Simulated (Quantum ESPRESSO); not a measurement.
# AlAs in Quantum ESPRESSO: the effect of functional

AlAs:

```
As Al
1.0
     0.00000    2.83040    2.83040
     2.83040    0.00000    2.83040
     2.83040    2.83040    0.00000
As Al
1 1
Direct
  0.75000 0.75000 0.75000
  0.00000 0.00000 0.00000
```

Alike in all runs:

| Quantity | Value |
| --- | --- |
| Program | Quantum ESPRESSO 7.5 |
| Task | dielectric tensor |
| k mesh | 6 × 6 × 6, shifted |
| Occupations | fermi-dirac, width 0.05 eV |
| Spin | no spin polarisation |

**Question.** One run gave: pressure 5.1 GPa; dielectric constant 8.72 mean. Which functional did it use?
A. BLYP
B. PBEsol
C. WC
D. PBE
E. LDA

**Answer.** A.

```csv
functional,potentials or basis,cutoff,pressure (GPa),dielectric constant (mean)
LDA,PseudoDojo 0.4.1 SR LDA standard,1088 eV,-1.5,9.55
PBE,PseudoDojo 0.4.1 SR PBE standard,1143 eV,2.6,9.28
PBEsol,PseudoDojo 0.4.1 SR PBEsol standard,1143 eV,0.5,9.47
WC,PseudoDojo 0.4.1 SR PBE standard,1143 eV,0.7,9.44
BLYP,PseudoDojo 0.4.1 SR PBE standard,1143 eV,5.1,8.72
AM05,PseudoDojo 0.4.1 SR PBE standard,1143 eV,0.8,9.35
```

Caveats: the potentials were made for another functional, which shifts forces and pressure (some runs); the cell is more than 3 GPa from zero pressure, which shifts response properties (some runs).

Timing: 6 timed runs behind this (inputs of 2 atoms) needed 12 to 14 min of wall time each (median 13 min), on one thread of Intel Xeon at 2.5 GHz (Skylake/Cascade Lake). The hosts were shared with other jobs.
